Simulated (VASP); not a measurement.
# CuCl (P6_3mc) in VASP: settings compared

The runs below take CuCl through relaxation of cell and atoms, with PBE, PBE+D3(BJ).

Everything below comes from runs of VASP 6.6.1. Logs are shortened: lines on timing, memory, paths and dates and some standing lists are left out, and cuts for length are marked.

### 1 The structure

It takes space group P6_3mc (No. 186, hexagonal). Conventional cell: a = 3.822 Å, b = 3.822 Å, c = 6.326 Å, α = 90.00°, β = 90.00°, γ = 120.00°. Cu (site symmetry 3m) is surrounded by 4 Cl at 2.34 to 2.36 Å. Cl (site symmetry 3m) has 4 Cu at 2.34 to 2.36 Å as nearest neighbours.

### 2 Relaxation of cell and atoms, PBE

Input file INCAR:

```
ALGO = Normal
EDIFF = 1E-7
EDIFFG = -0.005
ENCUT = 600
GGA = PE
IBRION = 2
ISIF = 3
ISMEAR = 0
LASPH = T
LCHARG = F
LREAL = F
LWAVE = F
NELM = 80
NSW = 90
PREC = Accurate
SIGMA = 0.03
```

Input file KPOINTS:

```
k-points
0
Gamma
  9 9 4
```

Input file POSCAR:

```
CuCl                                    
1.0
    3.8224606336     -0.0000000000     -0.0000000000
   -1.9112303168      3.3103480137      0.0000000000
   -0.0000000000      0.0000000000      6.3258686253
  Cu              Cl            
     2     2
Direct
     0.3333333332999970    0.6666666667000030    0.0078892053678364
     0.6666666667000030    0.3333333332999970    0.5078892053678365
     0.3333333332999970    0.6666666667000030    0.3771107946321616
     0.6666666667000030    0.3333333332999970    0.8771107946321615
```

Potentials or basis: VASP PAW PBE potentials, release 64 (Cu, Cl).

Run with:

```sh
cat potpaw_PBE.64/Cu/POTCAR potpaw_PBE.64/Cl/POTCAR > POTCAR
mpirun -np 1 vasp_std > vasp.out
```

OUTCAR:

```text
EDIFF = 1E-7
   EDIFFG = -0.005
   ENCUT = 600
   GGA = PE
   IBRION = 2
   ISIF = 3
   ISMEAR = 0
   LASPH = T
   LREAL = F
   NELM = 80
   NSW = 90
   PREC = Accurate

 ion  position               nearest neighbor table
   1  0.333  0.667  0.008-   3 2.34   4 2.36   4 2.36   4 2.36
   2  0.667  0.333  0.508-   4 2.34   3 2.36   3 2.36   3 2.36
   3  0.333  0.667  0.377-   1 2.34   2 2.36   2 2.36   2 2.36
   4  0.667  0.333  0.877-   2 2.34   1 2.36   1 2.36   1 2.36

  LATTYP: Found a hexagonal cell.
 ALAT       =     3.8224606336
 C/A-ratio  =     1.6549205425

  Lattice vectors:

 A1 = (   3.8224606336,   0.0000000000,   0.0000000000)
 A2 = (  -1.9112303168,   3.3103480137,   0.0000000000)
 A3 = (   0.0000000000,   0.0000000000,   6.3258686253)

Analysis of symmetry for initial positions (statically):
=====================================================================
 Subroutine PRICEL returns:
 Original cell was already a primitive cell.

 Routine SETGRP: Setting up the symmetry group for a
 hexagonal supercell.

 Subroutine GETGRP returns: Found 12 space group operations
 (whereof  6 operations were pure point group operations)
 out of a pool of 24 trial point group operations.

The static configuration has the point symmetry C_3v.
 The point group associated with its full space group is C_6v.

Analysis of symmetry for dynamics (positions and initial velocities):
=====================================================================
 Subroutine PRICEL returns:
 Original cell was already a primitive cell.

 Routine SETGRP: Setting up the symmetry group for a
 hexagonal supercell.

 Subroutine GETGRP returns: Found 12 space group operations
 (whereof  6 operations were pure point group operations)
 out of a pool of 24 trial point group operations.

The dynamic configuration has the point symmetry C_3v.
 The point group associated with its full space group is C_6v.

 Subroutine INISYM returns: Found 12 space group operations
 (whereof  6 operations are pure point group operations),
 and found     1 'primitive' translations

----------------------------------------------------------------------------------------

                                     Primitive cell

  volume of cell :      80.0455

  direct lattice vectors                    reciprocal lattice vectors
     3.822460634  0.000000000  0.000000000     0.261611589  0.151041521  0.000000000
    -1.911230317  3.310348014  0.000000000     0.000000000  0.302083043  0.000000000
     0.000000000  0.000000000  6.325868625     0.000000000  0.000000000  0.158081057

  length of vectors
     3.822460634  3.822460634  6.325868625     0.302083043  0.302083043  0.158081057

  position of ions in fractional coordinates (direct lattice)
     0.333333333  0.666666667  0.007889205
     0.666666667  0.333333333  0.507889205
     0.333333333  0.666666667  0.377110795
     0.666666667  0.333333333  0.877110795

  ion indices of the primitive-cell ions
   primitive index   ion index
                 1           1
                 2           2
                 3           3
                 4           4

----------------------------------------------------------------------------------------

 KPOINTS: k-points

Automatic generation of k-mesh.
 Grid dimensions read from file:
 generate k-points for:    9    9    4

 Generating k-lattice:

  Cartesian coordinates                     Fractional coordinates (reciprocal lattice)
     0.029067954  0.016782391  0.000000000     0.111111111 -0.000000000  0.000000000
     0.000000000  0.033564783  0.000000000     0.000000000  0.111111111  0.000000000
     0.000000000  0.000000000  0.039520264     0.000000000  0.000000000  0.250000000

  Length of vectors
     0.033564783  0.033564783  0.039520264

  Shift w.r.t. Gamma in fractional coordinates (k-lattice)
     0.000000000  0.000000000  0.000000000

 Subroutine IBZKPT returns following result:
 ===========================================

 Found     36 irreducible k-points:

 Following reciprocal coordinates:
            Coordinates               Weight
  0.000000  0.000000  0.000000      1.000000
  0.111111  0.000000  0.000000      6.000000
  0.222222  0.000000  0.000000      6.000000
  0.333333  0.000000  0.000000      6.000000
  0.444444  0.000000  0.000000      6.000000
  0.111111  0.111111  0.000000      6.000000
[... 16 lines left out ...]
  0.333333  0.222222  0.250000     24.000000
  0.333333  0.333333  0.250000      4.000000
 [... further k-points ...]
   k-points           NKPTS =     36   k-points in BZ     NKDIM =     36   number of bands    NBANDS=     22
   number of dos      NEDOS =    301   number of ions     NIONS =      4
   total plane-waves  NPLWV =  55296
   dimension x,y,z NGX =    32 NGY =   32 NGZ =   54
   dimension x,y,z NGXF=    64 NGYF=   64 NGZF=  108
   ions per type =               2   2
   NGX,Y,Z   is equivalent  to a cutoff of  13.92, 13.92, 14.19 a.u.
   NGXF,Y,Z  is equivalent  to a cutoff of  27.83, 27.83, 28.38 a.u.
 SYSTEM =  unknown system
   PREC   = accura    normal or accurate (medium, high low for compatibility)
   ISTART =      0    job   : 0-new  1-cont  2-samecut
   ICHARG =      2    charge: 1-file 2-atom 10-const
   ISPIN  =      1    spin polarized calculation?
   LNONCOLLINEAR =      F non collinear calculations
   LSORBIT =      F    spin-orbit coupling
   LASPH  =      T    aspherical Exc in radial PAW
   ENCUT  =  600.0 eV  44.10 Ry    6.64 a.u.   7.63  7.63 12.63*2*pi/ulx,y,z
   NELM   =     80;   NELMIN=  2; NELMDL= -5     # of ELM steps
   EDIFF  = 0.1E-06   stopping-criterion for ELM
   LREAL  =      F    real-space projection
   EDIFFG = -.5E-02   stopping-criterion for IOM
   NSW    =     90    number of steps for IOM
   IBRION =      2    ionic relax: 0-MD 1-quasi-New 2-CG
   NFREE  =      1    steps in history (QN), initial steepest desc. (CG)
   ISIF   =      3    stress and relaxation
   ISYM   =      2    0-nonsym 1-usesym 2-fastsym
   POTIM  = 0.5000    time-step for ionic-motion
   TEBEG  =    0.0;   TEEND  =   0.0 temperature during run
   PSTRESS=    0.0 pullay stress
   NELECT =      36.0000    total number of electrons
   NUPDOWN=      -1.0000    fix difference up-down
   EMIN   =  10.00;   EMAX   =-10.00  energy-range for DOS
   EFERMI =   0.00;   METHOD = LEGACY
   ISMEAR =     0;   SIGMA  =   0.03  broadening in eV -4-tet -1-fermi 0-gaus
   EFERMI_NEDOS =   21; number of points for ismear=-14 and -15
   IALGO  =     38    algorithm
   IMIX   =      4    mixing-type and parameters
     AMIX     =   0.40;   BMIX     =  1.00
     AMIX_MAG =   1.60;   BMIX_MAG =  1.00
  volume/ion in A,a.u.               =      20.01       135.04
  Fermi-wavevector in a.u.,A,eV,Ry     =   1.254286  2.370258 21.405153  1.573234
  Thomas-Fermi vector in A             =   2.388099
   LORBIT       =      0    0 simple, 1 ext, 2 COOP (PROOUT), +10 PAW based schemes
   GGA     = PE    functional components
   LHFCALC =     F    Hartree Fock is set to
   AEXX    =    0.0000 exact exchange contribution
   IVDW    =     0    specifies the selected vdW correction
   LEPSILON=     F    determine dielectric tensor
   LRPA    =     F    only Hartree local field effects (RPA)
 conjugate gradient relaxation of ions
 non-spin polarized calculation
 Gauss-broadening in eV      SIGMA  =   0.03
  energy-cutoff  :      600.00
  volume of cell :       80.05
 maximum number of plane-waves:      2702
 NGX is ok and might be reduce to    32
   NGX = 15   NGY = 15   NGZ = 25

 number of electron      35.9999995 magnetization

 Free energy of the ion-electron system (eV)
  ---------------------------------------------------
  ext. energy  EPLUGINS =         0.00000000
  ---------------------------------------------------
  free energy    TOTEN  =       -12.68102075 eV

  energy without entropy =      -12.68102075  energy(sigma->0) =      -12.68102075

 E-fermi :   3.9475     XC(G=0):  -9.3606

 val. band max:        3.8008337127   @ k =   0.0000   0.0000   0.0000
 cond. band min:       4.3603424081   @ k =   0.0000   0.0000   0.0000
 fundamental gap:      0.5595086954
 Fermi energy:         3.9474666291

 k-point     1 :       0.0000    0.0000    0.0000
  band No.  band energies     occupation
      1     -13.1950      2.00000
      2     -12.7660      2.00000
      3      -2.8315      2.00000
      4      -1.1504      2.00000
      5      -1.0409      2.00000
      6      -1.0409      2.00000
[... 14 lines left out ...]
     21      10.5942      0.00000
     22      10.5988      0.00000

 k-point     2 :       0.1111    0.0000    0.0000
  band No.  band energies     occupation
      1     -13.1519      2.00000
      2     -12.7438      2.00000
      3      -2.7502      2.00000
      4      -1.2670      2.00000
      5      -1.1989      2.00000
      6      -1.1436      2.00000
[... 14 lines left out ...]
     21      10.0486      0.00000
     22      10.5507      0.00000

 k-point     3 :       0.2222    0.0000    0.0000
  band No.  band energies     occupation
      1     -13.0369      2.00000
      2     -12.6898      2.00000
      3      -2.5316      2.00000
      4      -1.7446      2.00000
      5      -1.5958      2.00000
      6      -1.1442      2.00000
[... 14 lines left out ...]
     21       9.2021      0.00000
     22      10.2533      0.00000
[... 476 lines left out ...]
 k-point    23 :       0.3333    0.2222    0.2500
  band No.  band energies     occupation
      1     -12.7018      2.00000
      2     -12.6316      2.00000
      3      -2.4788      2.00000
      4      -2.3719      2.00000
      5      -1.7279      2.00000
      6      -1.5423      2.00000
[... 14 lines left out ...]
     21       8.9615      0.00000
     22       9.5228      0.00000

 k-point    24 :       0.3333    0.3333    0.2500
  band No.  band energies     occupation
      1     -12.6485      2.00000
      2     -12.6485      2.00000
      3      -2.3210      2.00000
      4      -2.3210      2.00000
      5      -1.9565      2.00000
      6      -1.6850      2.00000
[... 14 lines left out ...]
     21       8.5806      0.00000
     22      10.1285      0.00000

 [... further k-points ...]

------------------------ aborting loop because EDIFF is reached ----------------------------------------

  FORCE on cell =-STRESS in cart. coord.  units (eV):
  Direction    XX          YY          ZZ          XY          YZ          ZX
  --------------------------------------------------------------------------------------
  -------------------------------------------------------------------------------------
  Total        0.0041244      0.0041244     -0.0030022      0.0000000      0.0000000      0.0000000
  in kB        0.0825541      0.0825541     -0.0600918      0.0000000      0.0000000      0.0000000
  external PRESSURE =       0.0350055 kB  Pullay stress =       0.0000000 kB

 VOLUME and BASIS-vectors are now :
 -----------------------------------------------------------------------------
  energy-cutoff  :      600.00
  volume of cell :       80.05
      direct lattice vectors                 reciprocal lattice vectors
     3.822460634  0.000000000  0.000000000     0.261611589  0.151041521  0.000000000
    -1.911230317  3.310348014  0.000000000     0.000000000  0.302083043  0.000000000
     0.000000000  0.000000000  6.325868625     0.000000000  0.000000000  0.158081057

 POSITION                                       TOTAL-FORCE (eV/Angst)
 -----------------------------------------------------------------------------------
     -0.00000      2.20690      0.04991         0.000000     -0.000000      0.001291
      1.91123      1.10345      3.21284        -0.000000     -0.000000      0.001291
     -0.00000      2.20690      2.38555        -0.000000      0.000000     -0.001291
      1.91123      1.10345      5.54849         0.000000     -0.000000     -0.001291
 -----------------------------------------------------------------------------------
    total drift:                               -0.000000     -0.000000      0.000598

  FREE ENERGIE OF THE ION-ELECTRON SYSTEM (eV)
  ---------------------------------------------------
  free  energy   TOTEN  =       -12.6810207486 eV

  energy  without entropy=      -12.6810207486  energy(sigma->0) =      -12.68102075

 reached required accuracy - stopping structural energy minimisation
```

Wall time 57 s (1 thread of Intel Xeon Platinum 8559C (Emerald Rapids), shared host); peak memory 0.25 GiB.

Results:

```yaml
Free_energy: -12.6810 eV
Pressure_after_relaxing: 0.0 GPa
Band_gap_on_the_k_mesh: 0.56 eV, direct
```

Final structure:
```xyz
4
Lattice="3.8225 0.0000 0.0000 -1.9112 3.3103 0.0000 0.0000 0.0000 6.3259" Properties=species:S:1:pos:R:3 pbc="T T T"
Cu    0.0000    2.2069    0.0499
Cu    1.9112    1.1034    3.2128
Cl    0.0000    2.2069    2.3856
Cl    1.9112    1.1034    5.5485
```

Levels at points of the mesh, in eV from the valence-band top:
```csv
k point,band 14,band 15,band 16,band 17,band 18,band 19,band 20,band 21,band 22
"(0.00, 0.00, 0.00)",-0.57,-0.57,-0.05,0.00,0.00,0.56,2.83,6.79,6.80
"(0.00, 0.00, 0.50)",-0.83,-0.31,-0.31,-0.31,-0.31,2.26,2.26,5.91,5.91
```

Caveat: the relaxation stopped at its first step, so nothing moved; an odd mesh through Γ misses points on the zone boundary, where band edges often lie.

(Continued in part 2 of 2.)
